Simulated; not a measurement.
A Ge8Se15 cell: a crystal with Se atoms taken out, relaxed.

```
Ge Se
1.0
     5.89321   -6.13073   -0.07470
    -5.89441   -6.13193    0.07073
     0.11567   -0.00316   -9.47133
Ge Se
8 15
Cartesian
  -2.6895 -3.0703 -9.2978
  0.0845 -6.1590 -4.7259
  2.9162 -3.0661 -0.0561
  5.5431 -6.0553 -5.1279
  -0.1099 -3.0697 -2.5187
  3.4429 -6.0608 -6.8383
  0.0608 -9.1985 -2.3571
  -2.8836 -6.1583 -7.0897
  1.0655 -1.5842 -4.0015
  -1.3448 -10.6239 -8.2470
  1.5030 -7.6394 -3.4827
  -1.3247 -4.7282 -8.2340
  1.4525 -4.4628 -1.3353
  -1.3985 -7.6174 -5.9089
  1.5263 -10.5951 -1.0806
  2.0242 -7.7147 -7.8942
  -1.4740 -4.7263 -3.5848
  -4.3023 -7.6417 -8.3286
  -1.4536 -10.6166 -3.5744
  -1.4571 -1.6185 -1.1737
  1.6488 -4.7366 -5.8787
  -1.4586 -7.7623 -1.1711
  -4.4440 -4.7346 -5.9331
```

The calculation used DFT PBE, scalar-relativistic, plane waves, PAW.

Settings: cutoff 420 eV, Γ-centred mesh 3×3×3 on the computed 23-atom cell, Gaussian smearing of 0.02 eV; no spin polarisation.

Describe its local order.

Counting as bonded all pairs within 1.2 times the summed covalent radii:

```
atom → neighbour mean count mean length (Å) spread (Å)
         Ge → Ge        0.25             2.71        0.00
         Ge → Se        3.75             2.41        0.01
         Se → Ge        2.00             2.41        0.01
```

Angles between all pairs of such bonds at an atom (mean ± spread): 109 ± 10° at Ge, 109 ± 3° at Se.

Does it have a gap?

It has a gap on the mesh of 1.16 eV. Levels at Γ next to the Fermi level (eV from it): -0.86, -0.82, -0.79, -0.78, -0.69, -0.58, 0.58, 1.08, 1.14, 1.18, 1.22, 1.37. It lies 0.22 eV/atom below the elements' standard states (static lattices, no corrections for gases).

An odd mesh misses points on the zone edge, so a gap read on it can be too wide.

Cost: 2 runs of about 30 core-minutes in all (earlier runs that led there not counted), on Arm Neoverse V1 (shared hosts).